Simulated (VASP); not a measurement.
The system is TiPt3.

```
Ti Pt
1.0
     3.89700    0.00000    0.00000
     0.00000    3.89700    0.00000
     0.00000    0.00000    3.89700
Ti Pt
1 3
Direct
  0.00000 0.00000 0.00000
  0.00000 0.50000 0.50000
  0.50000 0.00000 0.50000
  0.50000 0.50000 0.00000
```

```yaml
Program: VASP 6.6.1
Task: relaxation of cell and atoms
Functional: PBE
Potentials_or_basis: VASP PAW PBE potentials, release 64 (Ti_sv, Pt)
Cutoff: 600 eV
k_mesh: 6 × 6 × 6
Occupations: gaussian, width 0.1 eV
Spin: no spin polarisation
```

At the start: pressure 9.7 GPa; volume 14.80 Å³/atom.

Task: Where does the relaxation end?

Result: Over 3 steps the energy falls by 16.5 meV/atom and the volume is 15.38 Å³/atom (+4.0 %); space group Pm-3m (No. 221, to 0.05 Å).

Step by step:
```tsv
step	energy change (eV)	largest force (eV/Å)	pressure (GPa)	volume (Å³)
1	0.0000	0.0000	9.74	59.18
2	0.2679	0.0000	-16.88	67.23
3	-0.0661	0.0000	-0.33	61.52
```

Final structure:
```xyz
4
Lattice="3.9477 0.0000 0.0000 0.0000 3.9477 0.0000 0.0000 0.0000 3.9477" Properties=species:S:1:pos:R:3 pbc="T T T"
Ti    0.0000    0.0000    0.0000
Pt    0.0000    1.9739    1.9739
Pt    1.9739    0.0000    1.9739
Pt    1.9739    1.9739    0.0000
```

The PBE cell relaxation behind this (4 atoms in its input) took 35 s on one MPI rank of Intel Xeon 6975P-C (Granite Rapids). Launch command: `mpirun -np 1 vasp_std > vasp.out`. The host was shared, so the time is rough.
